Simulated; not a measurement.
MnSe, 2 atoms in the cell. The structure is cubic, space group Fm-3m (No. 225). The conventional cell has a = 5.469 Å, b = 5.469 Å, c = 5.469 Å, α = 90.00°, β = 90.00°, γ = 90.00°. Se (site symmetry m-3m) has 6 Mn at 2.73 Å as nearest neighbours. Around Mn (site symmetry m-3m) lie 6 Se at 2.73 Å. The cell is a database's computed one.

- Program: an electronic-structure code
- Task: relaxation of cell and atoms
- Functional: PBE
- Dispersion: D3(BJ)
- Potentials or basis: all-electron LAPW, scalar-relativistic
- Basis error allowed: 0.001 eV/atom
- k mesh: 8 × 8 × 8
- Occupations: fermi-dirac, width 0.05 eV
- Spin: collinear spin, ferromagnetic start
- Starting moments: [0.0, 4.0] μB

Potentials or basis: all-electron LAPW, scalar-relativistic.

Launch:

```sh
$ dft run input.yaml --threads 2 --pin off --max-ram 6144MiB --backend cpu --events-out ev --progress --plain --runs-dir out
```

Hardware: 2 threads of Arm Neoverse V1, on a shared host.

Question: Estimate the wall time of this run.

Answer: Run time: 31 s on 2 threads of Arm Neoverse V1, on a shared host, peak memory 0.41 GiB. Counts: scf iterations 30, plane waves 339, k points 29, bands 26, ion steps 4.
